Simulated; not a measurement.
# Na₃BrO: the gap against volume

Na₃BrO, Pm-3m, a = 4.606 Å. The structure is a Materials Project entry; whether it is the stable form wasn't checked. The program: PBE, PAW, 420 eV, Γ-centred 6×6×6 mesh on 5 atoms, Gaussian smearing 0.02 eV; no spin polarisation. Symmetry fixes shape and atoms, so the cell is only scaled; x = ln(V/V0) with V0 = 19.548 Å³/atom. The gap is read at the mesh points alone.

```
      x gap y (eV)
-0.1278           ?
-0.0943       2.172
-0.0619       2.068
-0.0305       1.973
 0.0000       1.884
 0.0296       1.802
 0.0583       1.725
 0.0953       1.632
```

Task: Fit a straight line to the other rows, give the volume deformation potential of the gap and its pressure coefficient, and predict the missing gap. B0 = 31.3 GPa.

Result: Means x = -0.0005000, y = 1.8937; Σ(Δx)² = 0.02701, ΣΔxΔy = -0.07694; the slope is their ratio. y = 1.8923 − 2.8486 x. The slope is the deformation potential a = dE_g/d ln V = -2.85 eV, and dE_g/dP = −a/B0 = 91.0 meV/GPa. At x = -0.1278 the fit asked for gives 2.256 eV. The run gave 2.285 eV, so the fit is 0.029 eV too low, 4.4 % of the span of the series, against an rms of 0.007 eV on the fitted rows. The row lies outside the fitted range. With a term in x² added, a fit to the same known rows predicts 2.283 eV, so most of the miss is curvature that the known rows already hold.

Semilocal functionals give gaps under the measured ones; changes of the gap mostly carry over better.

Wall-clock times with 5 atoms in the input, where recorded: PBE single point (7 runs), 3.7 to 6 s each; PBE cell relaxation, 28 s. They ran on one thread of Arm Neoverse N1. Launch command: `dft run input.yaml --threads 1 --pin off --max-ram 2560MiB --backend cpu --events-out ev --progress --plain --runs-dir out`. Each time covers all that its run computed. The hosts were shared with other jobs. The program was a development build.
